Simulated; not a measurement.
## Gradients and hyperfine constants around a point defect in Li2O with Co replacing Li

Defect: Co replacing Li, cell charge +1, 24 atoms; a supercell of Li2O (antifluorite type, Fm-3m) built from a measured structure from the Crystallography Open Database (COD), with the ions relaxed around the defect (PBE).

Space group F-43m (No. 216); a = 9.2200 Å.

```
site  Wyckoff  site symmetry       x       y       z
  Co       4a           -43m  0.5000  0.0000  0.5000
 Li2      24g           2.mm  0.7500  0.9954  0.7500
 Li8       4b           -43m  0.0000  0.5000  0.0000
 Li9       4d           -43m  0.7500  0.7500  0.7500
Li10      24f           2.mm  0.0000  0.7398  0.0000
Li16       4c           -43m  0.2500  0.2500  0.2500
 O17      16e            .3m  0.3750  0.1250  0.3750
 O20      16e            .3m  0.8753  0.8754  0.6246
```

One atom of each set is listed; the run and its k-mesh use a cell of 24 atoms with edges of 6.52, 6.52, 6.52 Å.

Computed with an electronic-structure code: DFT, PBE, plane waves and PAW, scalar-relativistic, collinear spin, 420 eV cutoff, Γ-centred 4×4×4 k-points, Fermi–Dirac smearing 0.01 eV, cell charge +1. Start moments as typed (μB): 3 on each Co, none on the rest.

V_zz is the principal component of the electric field gradient with the largest magnitude, η = (V_xx − V_yy)/V_zz and C_Q = eQV_zz/h.

Moments used: Q(59Co) = 420.0 mb; Q(17O) = -25.58 mb; Q(7Li) = -40.10 mb.

A_iso = (2μ₀/3) g_e μB g_N μN ρ_s(0)/(2S h), the Fermi-contact part, from the all-electron spin density at the nucleus; none is given for heavy atoms that carry spin.

(1) What gradients do the nuclei at and around the defect feel?

Results:

(1) The cell carries 3 unpaired electrons (S = 3/2).

```csv
site,atoms alike,distance (Å),to the next image (Å),V_zz (10²¹ V/m²),η,C_Q (MHz),m (μB),A_iso (MHz)
Co,1,0.00,6.52,-0.009,0.00,-0.096,2.26,-123.0 (59Co)
O17,4,2.00,5.02,4.37,0.00,-2.70,0.10,-9.8 (17O)
Li10,6,2.40,5.11,-0.13,0.64,0.123,0.00,-0.6 (7Li)
Li2,6,3.26,3.26,-0.069,0.57,0.067,0.00,0.3 (7Li)
O20,4,3.82,3.82,0.22,0.02,-0.135,0.00,0.0 (17O)
Li9,1,3.99,3.99,<0.005,–,≈0,0.00,0.0 (7Li)
Li16,1,3.99,3.99,<0.005,–,≈0,0.01,6.8 (7Li)
Li8,1,4.61,4.61,<0.005,–,≈0,0.00,0.0 (7Li)
```

In the pure host every site is cubic and has no gradient, so all of these come from the defect and its images; values under about 0.05 can also be noise of the relaxation.

The impurity has 4 O at 2.00 Å.

The defect repeats with the cell of 24 atoms, so it feels its images. Li2, O20, Li9, Li16 and Li8 lie about as near to a second image as to the first, so V_zz and η there (zeros too) aren't those beside a lone defect. The centre was started off its lattice site, so that it could distort. A uniform background compensates the cell's charge. With these PAW files V_zz is typically within 2 to 3 % of all-electron values, but misses above 10 % occur on Li. The cell keeps the host's lattice, and with the defect in it the PBE pressure is 11 GPa (in a charged cell this depends on the convention for the mean potential). Semilocal functionals spread defect spins too far and underestimate core polarisation. Measured constants also hold orbital terms, which on transition-metal ions can be as large as the contact part and opposite in sign.

The relaxation (4 steps) took 2.6 min of wall time (2.6 min of CPU time) and 0.85 GiB at its peak, on 1 thread of Intel Xeon Platinum 8488C (Sapphire Rapids) (x86_64; 4 cores open to the job, memory cap 3.0 GiB, no GPU), a shared host with a load of 0.7 a core.
